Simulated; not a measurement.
**RbCl: the effect of functional**

The system is RbCl.

```
CELL_PARAMETERS angstrom
0.00000 3.27400 3.27400
3.27400 0.00000 3.27400
3.27400 3.27400 0.00000
ATOMIC_POSITIONS crystal
Rb 0.00000 0.00000 0.00000
Cl 0.50000 0.50000 0.50000
```

Alike in all runs:

| Item | Value |
| --- | --- |
| Program | unnamed code |
| Task | band structure |
| Potentials or basis | all-electron LAPW, scalar-relativistic |
| Cutoff | 130 eV (chosen from the basis error) |
| Basis error allowed | 0.001 eV/atom |
| k mesh | 7 × 7 × 7 |
| Occupations | fermi-dirac, width 0.05 eV |
| Spin | no spin polarisation |

| functional | gap on the mesh (eV) | pressure (GPa) |
| --- | --- | --- |
| LDA | 4.60 | -1.4 |
| PBEsol | ? | ? |
| r2SCAN | 5.65 | 0.5 |

Question: What does the run with functional PBEsol give?

Answer: gap on the mesh 4.89 eV; pressure 0.0 GPa.

Runs at the PBE level aren't shown here.

Wall-clock times with 2 atoms in the input: LDA band structure, 7.5 s; PBEsol band structure, 9.1 s; r2SCAN band structure, 10 s. They ran on one thread of Intel Xeon Platinum 8375C (Ice Lake). Each time covers all that its run computed. The hosts were shared, and the program was a development build.
